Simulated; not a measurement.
**ZnSe: a line through an energy map**

How does the energy of ZnSe (P4/nmm, No. 129; 4 atoms in the cell) vary with equal normal strain along x, y and z, at amplitude of mode 11 (203 cm⁻¹) = −0.021 Å?

Program: an electronic-structure code. Level of theory: DFT LDA, scalar-relativistic, plane waves, PAW. These are calculated values, not measurements.

## 1. The starting structure

The structure is tetragonal, space group P4/nmm (No. 129). The conventional cell has a = 3.982 Å, b = 3.982 Å, c = 5.256 Å, α = 90.00°, β = 90.00°, γ = 90.00°. Around Zn (site symmetry -4m2) lie 4 Se at 2.48 Å and 4 Zn at 2.82 Å. Se (site symmetry 4mm) is surrounded by 4 Zn at 2.48 Å.

As a file:

```
Zn Se
1.0
     3.98248    0.00000    0.00000
     0.00000    3.98248    0.00000
     0.00000    0.00000    5.25614
Zn Se
2 2
Direct
  0.00000 0.00000 0.00000
  0.50000 0.50000 0.00000
  0.00000 0.50000 0.27970
  0.50000 0.00000 0.72030
```

It goes back to an entry of the Materials Project, which need not be the stable form.

It is the result of an earlier relaxation at this level (volume 20.84 Å³/atom; gap on the mesh: 1.56 eV).

## 2. What is varied

The energy is mapped over a normal mode and a strain (zone-centre modes of the cell shown) (x along [1 0 0], y along [0 1 0], z along [0 0 1] of the conventional cell).

- amplitude of mode 11 (203 cm⁻¹), largest displacement in the unstrained cell: 7 values from −0.064 to 0.064 Å
- equal normal strain along x, y and z: 7 values from −2.50 to 2.50 %

Nothing else is relaxed (the pattern is fixed in fractional coordinates). Energies count from the relaxed high-symmetry cell. Points are written as (first, second).

The modes come from a phonon run on the reference cell, made beforehand.

Displacement patterns for an amplitude of 1 (Å):

```
atom     x1      y1     z1
 Zn1  0.000   1.000  0.000
 Zn2  0.000  -1.000  0.000
 Se3  0.000  -0.635  0.000
 Se4  0.000   0.635  0.000
```

## 3. The run at (−0.021 Å, −2.50 %)

Contents of input.yaml:

```yaml
crystal:
  lattice:
    - [3.882917231, 0.0, 0.0]
    - [0.0, 3.882917231, 0.0]
    - [0.0, 0.0, 5.1247381204]
  atoms:
    - { symbol: Zn, position: [0.0, -0.0053484272, 0.0] }
    - { symbol: Zn, position: [0.5, 0.5053484272, 0.0] }
    - { symbol: Se, position: [0.0, 0.5033936161, 0.2797006005] }
    - { symbol: Se, position: [0.5, -0.0033936161, 0.7202993995] }
basis:
  ecutwfc: 520.0
kpoints:
  mp_grid: { grid: [8, 8, 6] }
hamiltonian:
  xc: lda
  pseudopotentials: { kind: paw, paw: { folder: soft_1 } }
scf:
  occupations: { method: gaussian, width: 0.05 }
output:
  forces: true
  stress: true
  eigenvalues: true
```

The run is started by

```sh
> dft run input.yaml --threads 2 --pin off --max-ram 4096MiB --backend cpu --events-out ev --progress --plain --runs-dir out
```

The log of the run (excerpt; [...] marks lines left out):

```text
Warning: <dir> the record states the generating functional pbe (its physics header spells it `PBE`), which answers neither for hamiltonian.xc's functional nor for the lda family's — results may be inconsistent (PPs are generated against a specific XC)
[...]
Warning: RAYON_NUM_THREADS=2 ignored (pool sized by the plan → 2); use --threads N
[...]
Pseudopotentials: kind: paw
Pseudopotential: Zn, paw, valence charge 12, recommended cutoff 420 eV (normal), <dir>
Pseudopotential: Se, paw, valence charge 16, recommended cutoff 420 eV (normal), <dir>
Functional definition: SPW92
[...]
Crystal: 4 atoms, lattice volume = 77.266 Å³
Basis set: ecut = 520 eV, 2059 PW (Γ)
Bands: 34, of which v1, the nominal top of the filled ones, is band 28 counted from 1 (27 counted from 0)
Symmetry: 4 space group operations
Space group: P21/m (ITA 11), of the structure as read, at distance tolerance 4.3e-5 Å
k-points: 130 of 384
[...]
SCF iter   1: F=—  HF=-17262.045526 eV  |F-HF|=—  |Δ(HF+E_count)|=         —  Δρ=6.59e-2  dr2=3.91e0  ethr=3.10e-3  ⟨swp⟩=6.7  Hψ=20151  notcnv=0
[...]
SCF iter   9: F=-17260.890750 eV  HF=-17260.890750 eV  |F-HF|=7.61e-8  |Δ(HF+E_count)|=   5.21e-7  Δρ=1.30e-5  dr2=7.68e-8  ethr=1.79e-10  ⟨swp⟩=11.2  Hψ=22309  notcnv=0
[...]
SCF converged after 9 iterations
Free energy (F): -17260.890750 eV
[...]
E sigma→0 (E₀):  -17260.890750 eV
Fermi energy:    9.472909 eV
[...]
--- Forces (eV/Å), atoms counted from 1 ---
  atom   1  Zn     0.00000000     0.28314107    -0.01205111
  atom   2  Zn     0.00000000    -0.28314107     0.01205111
  atom   3  Se     0.00000000    -0.22560947     0.88659859
  atom   4  Se     0.00000000     0.22560947    -0.88659859
[...]
--- Stress (GPa, compression-positive) ---
        6.815826       0.000000       0.000000
        0.000000       6.884561      -1.200263
        0.000000      -1.200263       6.410766
  P = ⅓ Tr σ = 6.7037 GPa (67.037 kbar)
--- Band table (eV; the first three rows and the last of 130) ---
[...]
```

Run time: 29 s. Hardware: 2 threads of Arm Neoverse N1, shared host; peak memory 0.58 GiB.

On the map this point reads 127 meV.

## 4. A further run, with the input changed

Changes to input.yaml since step 3:

```diff
@@ -10,4 +10,2 @@
     - { symbol: Se, position: [0.5, -0.0033936161, 0.7202993995] }
-basis:
-  ecutwfc: 520.0
 kpoints:
@@ -19,5 +17,7 @@
   occupations: { method: gaussian, width: 0.05 }
+  algorithm: density_mixing
+  convergence: { dr2_threshold: 0.0001 }
 output:
   forces: true
+  eigenvalues: true
   stress: true
-  eigenvalues: true
```

The run is started by

```sh
> dft run input.yaml --threads 2 --pin off --max-ram 4096MiB --backend cpu --events-out ev --progress --plain --runs-dir out
```

The log of the run (excerpt; [...] marks lines left out):

```text
Warning: <dir> the record states the generating functional pbe (its physics header spells it `PBE`), which answers neither for hamiltonian.xc's functional nor for the lda family's — results may be inconsistent (PPs are generated against a specific XC)
[...]
Warning: scf.convergence.dr2_threshold = 1e-4 eV is looser than this run's default, which is 1e-7 eV or tighter. The error in the forces grows as the threshold's square root, so leave the key out unless less accurate forces are enough
Warning: output.stress: scf.convergence.dr2_threshold = 1e-4 eV is looser than the 4e-10 eV advised for a printed stress (1e-10 eV for each atom of the cell: 4). What an SCF threshold leaves in a stress goes as its square root, and in the free energy as the threshold itself, and one [...]
Warning: RAYON_NUM_THREADS=2 ignored (pool sized by the plan → 2); use --threads N
[...]
[... 4 set-up lines as earlier in the session ...]
[...]
Crystal: 4 atoms, lattice volume = 77.266 Å³
Basis set: ecut = 420 eV, 1529 PW (Γ)
Bands: 34, of which v1, the nominal top of the filled ones, is band 28 counted from 1 (27 counted from 0)
[... 2 set-up lines as earlier in the session ...]
k-points: 130 of 384
[...]
SCF iter   1: F=—  HF=-17262.035417 eV  |F-HF|=—  |Δ(HF+E_count)|=         —  Δρ=6.53e-2  dr2=3.88e0  ethr=3.10e-3  ⟨swp⟩=6.7  Hψ=20136  notcnv=0
[...]
SCF iter   7: F=-17260.885337 eV  HF=-17260.885336 eV  |F-HF|=8.73e-7  |Δ(HF+E_count)|=   6.91e-5  Δρ=1.88e-4  dr2=2.64e-5  ethr=1.79e-7  ⟨swp⟩=9.0  Hψ=23025  notcnv=0
[...]
SCF converged after 7 iterations
Free energy (F): -17260.885337 eV
[...]
E sigma→0 (E₀):  -17260.885337 eV
Fermi energy:    9.471618 eV
[...]
--- Forces (eV/Å), atoms counted from 1 ---
  atom   1  Zn     0.00000000     0.28350983    -0.01203565
  atom   2  Zn     0.00000000    -0.28350983     0.01203565
  atom   3  Se     0.00000000    -0.22551477     0.88858373
  atom   4  Se     0.00000000     0.22551477    -0.88858373
[...]
--- Stress (GPa, compression-positive) ---
        6.827269       0.000000       0.000000
        0.000000       6.895754      -1.199844
        0.000000      -1.199843       6.423045
  P = ⅓ Tr σ = 6.7154 GPa (67.154 kbar)
--- Band table (eV; the first three rows and the last of 130) ---
[...]
```

It took 21 s on 2 threads of Arm Neoverse N1, shared host; peak memory 0.5 GiB.

## 5. Checking the result

The program finished normally, with warnings (force scf threshold loose, pseudo functional mismatch, published levels not confirmed). Its log warns: «<dir> the record states the generating functional pbe (its physics header spells it `PBE`) ...»

Look at the input: scf.convergence.dr2_threshold is 0.0001. The threshold is looser than the default, so the loop may stop short of self-consistency.

The way back: delete scf.convergence.dr2_threshold (the default then holds).

| run | ending | energy change | pressure (GPa) | gap (eV) | force (eV/Å) | cycles | time |
| --- | --- | --- | --- | --- | --- | --- | --- |
| step 3 | converged | 0 | 6.7 | 1.61 | 0.91 | 9 | 29 s |
| altered | converged | +1.4 meV/atom | 6.7 | 1.61 | 0.92 | 7 | 21 s |

Changing the solver, convergence setting and cutoff moves the energy by +1.4 meV/atom.

## 6. The run at (−0.021 Å, −1.67 %)

Changes to input.yaml since step 3:

```diff
@@ -2,5 +2,5 @@
   lattice:
-    - [3.882917231, 0.0, 0.0]
-    - [0.0, 3.882917231, 0.0]
-    - [0.0, 0.0, 5.1247381204]
+    - [3.9159718085, 0.0, 0.0]
+    - [0.0, 3.9159718085, 0.0]
+    - [0.0, 0.0, 5.1683640962]
   atoms:
```

The run is started by

```sh
> dft run input.yaml --threads 2 --pin off --max-ram 4096MiB --backend cpu --events-out ev --progress --plain --runs-dir out
```

The log of the run (excerpt; [...] marks lines left out):

```text
[...]
SCF converged after 9 iterations
Free energy (F): -17260.958336 eV
[...]
E sigma→0 (E₀):  -17260.958336 eV
Fermi energy:    9.068669 eV
[...]
--- Forces (eV/Å), atoms counted from 1 ---
  atom   1  Zn     0.00000000     0.25738907    -0.01120824
  atom   2  Zn     0.00000000    -0.25738907     0.01120824
  atom   3  Se     0.00000000    -0.20291889     0.57324073
  atom   4  Se     0.00000000     0.20291889    -0.57324073
[...]
--- Stress (GPa, compression-positive) ---
        4.287999       0.000000       0.000000
        0.000000       4.353862      -1.060776
        0.000000      -1.060776       4.058662
  P = ⅓ Tr σ = 4.2335 GPa (42.335 kbar)
--- Band table (eV; the first three rows and the last of 130) ---
[...]
```

Wall time 29 s (2 threads of Arm Neoverse N1, shared host); peak memory 0.59 GiB.

On the map this point reads 59 meV.

## 7. Grid point (−0.021 Å, −0.83 %)

Changes to input.yaml since step 6:

```diff
@@ -2,5 +2,5 @@
   lattice:
-    - [3.9159718085, 0.0, 0.0]
-    - [0.0, 3.9159718085, 0.0]
-    - [0.0, 0.0, 5.1683640962]
+    - [3.9494246338, 0.0, 0.0]
+    - [0.0, 3.9494246338, 0.0]
+    - [0.0, 0.0, 5.2125156862]
   atoms:
```

The run is started by

```sh
> dft run input.yaml --threads 2 --pin off --max-ram 4096MiB --backend cpu --events-out ev --progress --plain --runs-dir out
```

The log of the run (excerpt; [...] marks lines left out):

```text
[...]
SCF converged after 10 iterations
Free energy (F): -17260.997946 eV
[...]
E sigma→0 (E₀):  -17260.997946 eV
Fermi energy:    8.672444 eV
[...]
--- Forces (eV/Å), atoms counted from 1 ---
  atom   1  Zn     0.00000000     0.23305964    -0.01040267
  atom   2  Zn    -0.00000000    -0.23305964     0.01040267
  atom   3  Se    -0.00000000    -0.18139545     0.28039948
  atom   4  Se     0.00000000     0.18139545    -0.28039948
[...]
--- Stress (GPa, compression-positive) ---
        2.016859       0.000000      -0.000000
        0.000000       2.079912      -0.931604
       -0.000000      -0.931604       1.938835
  P = ⅓ Tr σ = 2.0119 GPa (20.119 kbar)
--- Band table (eV; the first three rows and the last of 130) ---
[...]
```

It took 34 s on 2 threads of Arm Neoverse N1, shared host; peak memory 0.6 GiB.

That is 20 meV from the zero.

## 8. Point (−0.021 Å, 0.00 %)

Changes to input.yaml since step 7:

```diff
@@ -2,5 +2,5 @@
   lattice:
-    - [3.9494246338, 0.0, 0.0]
-    - [0.0, 3.9494246338, 0.0]
-    - [0.0, 0.0, 5.2125156862]
+    - [3.9824792113, 0.0, 0.0]
+    - [0.0, 3.9824792113, 0.0]
+    - [0.0, 0.0, 5.256141662]
   atoms:
```

The run is started by

```sh
> dft run input.yaml --threads 2 --pin off --max-ram 4096MiB --backend cpu --events-out ev --progress --plain --runs-dir out
```

The log of the run (excerpt; [...] marks lines left out):

```text
[...]
SCF converged after 10 iterations
Free energy (F): -17261.010993 eV
[...]
E sigma→0 (E₀):  -17261.010993 eV
Fermi energy:    8.284586 eV
[...]
--- Forces (eV/Å), atoms counted from 1 ---
  atom   1  Zn     0.00000000     0.21059966    -0.00965090
  atom   2  Zn    -0.00000000    -0.21059966     0.00965090
  atom   3  Se    -0.00000000    -0.16146191     0.01321112
  atom   4  Se     0.00000000     0.16146191    -0.01321112
[...]
--- Stress (GPa, compression-positive) ---
        0.027833       0.000000      -0.000000
        0.000000       0.088205      -0.814799
       -0.000000      -0.814799       0.076085
  P = ⅓ Tr σ = 0.0640 GPa (0.640 kbar)
--- Band table (eV; the first three rows and the last of 130) ---
[...]
```

Wall time 33 s (2 threads of Arm Neoverse N1, shared host); peak memory 0.6 GiB.

That is 7 meV from the zero.

## 9. Point (−0.021 Å, 0.83 %)

Changes to input.yaml since step 8:

```diff
@@ -2,5 +2,5 @@
   lattice:
-    - [3.9824792113, 0.0, 0.0]
-    - [0.0, 3.9824792113, 0.0]
-    - [0.0, 0.0, 5.256141662]
+    - [4.0155337888, 0.0, 0.0]
+    - [0.0, 4.0155337888, 0.0]
+    - [0.0, 0.0, 5.2997676378]
   atoms:
```

The run is started by

```sh
> dft run input.yaml --threads 2 --pin off --max-ram 4096MiB --backend cpu --events-out ev --progress --plain --runs-dir out
```

The log of the run (excerpt; [...] marks lines left out):

```text
Warning: <dir> the record states the generating functional pbe (its physics header spells it `PBE`), which answers neither for hamiltonian.xc's functional nor for the lda family's — results may be inconsistent (PPs are generated against a specific XC)
[...]
Warning: RAYON_NUM_THREADS=2 ignored (pool sized by the plan → 2); use --threads N
[...]
[... 4 set-up lines as earlier in the session ...]
[...]
Crystal: 4 atoms, lattice volume = 85.456 Å³
Basis set: ecut = 520 eV, 2347 PW (Γ)
Bands: 34, of which v1, the nominal top of the filled ones, is band 28 counted from 1 (27 counted from 0)
[... 1 set-up line as earlier in the session ...]
Space group: P21/m (ITA 11), of the structure as read, at distance tolerance 4.4e-5 Å
k-points: 130 of 384
[...]
SCF iter   1: F=—  HF=-17262.217227 eV  |F-HF|=—  |Δ(HF+E_count)|=         —  Δρ=6.48e-2  dr2=4.14e0  ethr=3.10e-3  ⟨swp⟩=6.5  Hψ=20032  notcnv=0
[...]
SCF iter  10: F=-17261.000293 eV  HF=-17261.000293 eV  |F-HF|=6.91e-10  |Δ(HF+E_count)|=   1.83e-8  Δρ=1.52e-6  dr2=2.19e-9  ethr=1.79e-10  ⟨swp⟩=9.9  Hψ=19218  notcnv=0
[...]
SCF converged after 10 iterations
Free energy (F): -17261.000293 eV
[...]
E sigma→0 (E₀):  -17261.000293 eV
Fermi energy:    7.899550 eV
[...]
--- Forces (eV/Å), atoms counted from 1 ---
  atom   1  Zn     0.00000000     0.18961154    -0.00894105
  atom   2  Zn     0.00000000    -0.18961154     0.00894105
  atom   3  Se     0.00000000    -0.14277459    -0.23343108
  atom   4  Se     0.00000000     0.14277459     0.23343108
[...]
--- Stress (GPa, compression-positive) ---
       -1.732466       0.000000       0.000000
        0.000000      -1.674677      -0.707888
        0.000000      -0.707888      -1.577976
  P = ⅓ Tr σ = -1.6617 GPa (-16.617 kbar)
--- Band table (eV; the first three rows and the last of 130) ---
[...]
```

Run time: 33 s. Hardware: 2 threads of Arm Neoverse N1, shared host; peak memory 0.61 GiB.

Energy on the map's scale: 17 meV.

## 10. Grid point (−0.021 Å, 1.67 %)

Changes to input.yaml since step 9:

```diff
@@ -2,5 +2,5 @@
   lattice:
-    - [4.0155337888, 0.0, 0.0]
-    - [0.0, 4.0155337888, 0.0]
-    - [0.0, 0.0, 5.2997676378]
+    - [4.0489866141, 0.0, 0.0]
+    - [0.0, 4.0489866141, 0.0]
+    - [0.0, 0.0, 5.3439192278]
   atoms:
```

The run is started by

```sh
> dft run input.yaml --threads 2 --pin off --max-ram 4096MiB --backend cpu --events-out ev --progress --plain --runs-dir out
```

The log of the run (excerpt; [...] marks lines left out):

```text
Warning: <dir> the record states the generating functional pbe (its physics header spells it `PBE`), which answers neither for hamiltonian.xc's functional nor for the lda family's — results may be inconsistent (PPs are generated against a specific XC)
[...]
Warning: RAYON_NUM_THREADS=2 ignored (pool sized by the plan → 2); use --threads N
[...]
[... 4 set-up lines as earlier in the session ...]
[...]
Crystal: 4 atoms, lattice volume = 87.610 Å³
Basis set: ecut = 520 eV, 2371 PW (Γ)
Bands: 34, of which v1, the nominal top of the filled ones, is band 28 counted from 1 (27 counted from 0)
[... 2 set-up lines as earlier in the session ...]
k-points: 130 of 384
[...]
SCF iter   1: F=—  HF=-17262.199154 eV  |F-HF|=—  |Δ(HF+E_count)|=         —  Δρ=6.45e-2  dr2=4.20e0  ethr=3.10e-3  ⟨swp⟩=6.5  Hψ=19928  notcnv=0
[...]
SCF iter   9: F=-17260.967344 eV  HF=-17260.967344 eV  |F-HF|=6.56e-8  |Δ(HF+E_count)|=   6.74e-7  Δρ=1.42e-5  dr2=9.71e-8  ethr=1.79e-10  ⟨swp⟩=8.9  Hψ=22023  notcnv=0
[...]
SCF converged after 9 iterations
Free energy (F): -17260.967344 eV
[...]
E sigma→0 (E₀):  -17260.967344 eV
Fermi energy:    7.524146 eV
[...]
--- Forces (eV/Å), atoms counted from 1 ---
  atom   1  Zn     0.00000000     0.16976511    -0.00826281
  atom   2  Zn     0.00000000    -0.16976511     0.00826281
  atom   3  Se     0.00000000    -0.12505127    -0.46363825
  atom   4  Se     0.00000000     0.12505127     0.46363825
[...]
--- Stress (GPa, compression-positive) ---
       -3.304422       0.000000       0.000000
        0.000000      -3.249150      -0.608908
        0.000000      -0.608908      -3.060267
  P = ⅓ Tr σ = -3.2046 GPa (-32.046 kbar)
--- Band table (eV; the first three rows and the last of 130) ---
[...]
```

Wall time 32 s (2 threads of Arm Neoverse N1, shared host); peak memory 0.62 GiB.

On the map this point reads 50 meV.

## 11. Point (−0.021 Å, 2.50 %)

Changes to input.yaml since step 10:

```diff
@@ -2,5 +2,5 @@
   lattice:
-    - [4.0489866141, 0.0, 0.0]
-    - [0.0, 4.0489866141, 0.0]
-    - [0.0, 0.0, 5.3439192278]
+    - [4.0820411916, 0.0, 0.0]
+    - [0.0, 4.0820411916, 0.0]
+    - [0.0, 0.0, 5.3875452035]
   atoms:
```

The run is started by

```sh
> dft run input.yaml --threads 2 --pin off --max-ram 4096MiB --backend cpu --events-out ev --progress --plain --runs-dir out
```

The log of the run (excerpt; [...] marks lines left out):

```text
Warning: <dir> the record states the generating functional pbe (its physics header spells it `PBE`), which answers neither for hamiltonian.xc's functional nor for the lda family's — results may be inconsistent (PPs are generated against a specific XC)
[...]
Warning: RAYON_NUM_THREADS=2 ignored (pool sized by the plan → 2); use --threads N
[...]
[... 4 set-up lines as earlier in the session ...]
[...]
Crystal: 4 atoms, lattice volume = 89.773 Å³
Basis set: ecut = 520 eV, 2421 PW (Γ)
Bands: 34, of which v1, the nominal top of the filled ones, is band 28 counted from 1 (27 counted from 0)
[... 1 set-up line as earlier in the session ...]
Space group: P21/m (ITA 11), of the structure as read, at distance tolerance 4.5e-5 Å
k-points: 130 of 384
[...]
SCF iter   1: F=—  HF=-17262.161087 eV  |F-HF|=—  |Δ(HF+E_count)|=         —  Δρ=6.42e-2  dr2=4.25e0  ethr=3.10e-3  ⟨swp⟩=6.5  Hψ=19875  notcnv=0
[...]
SCF iter   9: F=-17260.914802 eV  HF=-17260.914802 eV  |F-HF|=5.30e-8  |Δ(HF+E_count)|=   7.24e-7  Δρ=1.34e-5  dr2=9.04e-8  ethr=1.79e-10  ⟨swp⟩=8.9  Hψ=21968  notcnv=0
[...]
SCF converged after 9 iterations
Free energy (F): -17260.914802 eV
[...]
E sigma→0 (E₀):  -17260.914802 eV
Fermi energy:    7.166807 eV
[...]
--- Forces (eV/Å), atoms counted from 1 ---
  atom   1  Zn     0.00000000     0.15146195    -0.00763029
  atom   2  Zn     0.00000000    -0.15146195     0.00763029
  atom   3  Se     0.00000000    -0.10864686    -0.67313201
  atom   4  Se     0.00000000     0.10864686     0.67313201
[...]
--- Stress (GPa, compression-positive) ---
       -4.670316       0.000000       0.000000
        0.000000      -4.617433      -0.519506
        0.000000      -0.519507      -4.352865
  P = ⅓ Tr σ = -4.5469 GPa (-45.469 kbar)
--- Band table (eV; the first three rows and the last of 130) ---
[...]
```

Run time: 36 s. Hardware: 2 threads of Arm Neoverse N1, shared host; peak memory 0.63 GiB.

On the map this point reads 103 meV.

## 12. What came out

| equal normal strain along x, y and z (%) | step | energy (meV) | slope (meV per %) | pressure (GPa) | band gap on the k-mesh (eV) | largest force on an atom (eV/Å) |
| --- | --- | --- | --- | --- | --- | --- |
| −2.50 | 3 | 127 | −99 | 6.7 | 1.61 | 0.92 |
| −1.67 | 6 | 59 | −64 | 4.2 | 1.60 | 0.61 |
| −0.83 | 7 | 20 | −31 | 2.0 | 1.59 | 0.33 |
| 0.00 | 8 | 7 | −1 | 0.1 | 1.56 | 0.21 |
| 0.83 | 9 | 17 | 26 | −1.7 | 1.50 | 0.27 |
| 1.67 | 10 | 50 | 52 | −3.2 | 1.45 | 0.48 |
| 2.50 | 11 | 103 | 75 | −4.5 | 1.41 | 0.68 |

Energies count from the relaxed high-symmetry cell. Slopes come from the forces (and the stress, where the cell changes), not from differences of energies.

```csv
run,outcome
"step 4, run with scf.algorithm density_mixing, dr2_threshold 0.0001, ecutwfc left out (against step 3)","converged, 7 SCF cycles"
```

**Reading.** The lowest point of the line is at 0.00 %, 7 meV from the zero. A fit to energies and slopes at the lowest point and its two neighbours puts the minimum at 0.029 %, with a curvature of about 34 meV per %². The highest point computed, at −2.50 %, lies 120 meV above the lowest. This is one cut through a surface in two coordinates; the map's lowest point lies off it. A rigid map gives upper bounds: relaxing the other coordinates can only lower a point.
